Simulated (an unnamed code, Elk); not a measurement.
Density of states of NbRu₃

```yaml
crystal:
  lattice:
    - [3.88000, 0.00000, 0.00000]
    - [0.00000, 3.88000, 0.00000]
    - [0.00000, 0.00000, 3.88000]
  atoms:
    - { symbol: Nb, position: [0.00000, 0.00000, 0.00000] }
    - { symbol: Ru, position: [0.00000, 0.50000, 0.50000] }
    - { symbol: Ru, position: [0.50000, 0.00000, 0.50000] }
    - { symbol: Ru, position: [0.50000, 0.50000, 0.00000] }
```

The conventional cell has a = 3.880 Å, b = 3.880 Å, c = 3.880 Å, α = 90.00°, β = 90.00°, γ = 90.00°. Around Nb (atom 1) lie 12 Ru at 2.74 Å. Ru (atom 2) has 4 Nb at 2.74 Å and 8 Ru at 2.74 Å as nearest neighbours.

The cell is COD entry 2310239, as deposited and not checked against the literature; nothing was relaxed.

Spin polarisation is left out, and whether a magnetic state lies lower isn't shown here.

These are results of DFT, PBE, all-electron APW+lo, Dirac cores, scalar-relativistic bands (Elk 11.2.3 with local patches), not measurements.

Sampling and basis: a Γ-centred 8×8×8 k mesh, Fermi–Dirac smearing of 0.0544 eV, R·Kmax = 8 on the mean sphere radius, lmax = 10, no spin polarisation; the unnamed code's LAPW agrees with Elk's plain run of this crystal in finding no gap (where the two part, Elk's levels and gaps are left out).

Which of the resolved shells contributes most within 0.3 eV of the Fermi level?

Ru d, with 68 % of all states there; Nb d follows with 8 %.

Where is the centre of the filled Ru d states between -15 eV and the top of the filled states?

-2.42 eV from the Fermi level.

Tabulate the density of states.

States per eV and cell, averaged over 0.4 eV, from -7.4 to 6.6 eV, with energies (bin centres) from the Fermi level; empty bins are left out. The partial columns, the largest 3 alone, are parts inside the muffin-tin spheres by angular momentum, or the part between the spheres (interstitial), summed over atoms of an element.
```
E (eV)  total  Ru d  interstitial  Nb d
  -7.4   0.01  0.00          0.00  0.00
  -7.0   0.08  0.00          0.04  0.00
  -6.6   0.20  0.00          0.10  0.00
  -6.2   0.30  0.01          0.15  0.00
  -5.8   0.45  0.03          0.22  0.01
  -5.4   1.25  0.35          0.50  0.08
  -5.0   3.49  1.41          1.21  0.26
  -4.7   6.02  2.84          1.88  0.49
  -4.3   7.09  3.74          2.03  0.58
  -3.9   5.56  3.24          1.46  0.41
  -3.5   4.36  2.63          1.09  0.33
  -3.1   4.33  2.67          1.05  0.31
  -2.7   4.60  2.94          1.02  0.34
  -2.3   4.72  3.03          0.99  0.35
  -2.0   5.70  3.64          1.16  0.45
  -1.6   7.74  5.04          1.43  0.74
  -1.2   5.43  3.57          0.95  0.56
  -0.8   5.46  3.76          0.90  0.45
  -0.4   5.59  3.87          0.90  0.44
   0.0   4.79  3.22          0.79  0.42
   0.4   3.39  2.37          0.51  0.26
   0.7   2.17  1.55          0.30  0.16
   1.1   1.99  1.46          0.22  0.21
   1.5   2.72  1.87          0.25  0.51
   1.9   4.66  2.15          0.54  1.79
   2.3   5.27  2.41          0.61  2.01
   2.7   3.85  1.77          0.45  1.44
   3.1   4.05  1.90          0.42  1.51
   3.4   3.31  1.56          0.38  1.14
   3.8   2.29  0.97          0.33  0.73
   4.2   1.85  0.74          0.29  0.59
   4.6   1.10  0.38          0.21  0.36
   5.0   0.60  0.18          0.13  0.18
   5.4   0.44  0.12          0.10  0.13
   5.8   0.57  0.16          0.13  0.17
   6.1   1.09  0.30          0.25  0.32
   6.5   1.60  0.42          0.38  0.44
```

Wall times with 4 atoms in the input: unnamed code, 90 s, on one thread (processor not recorded). The unnamed code was a development build.
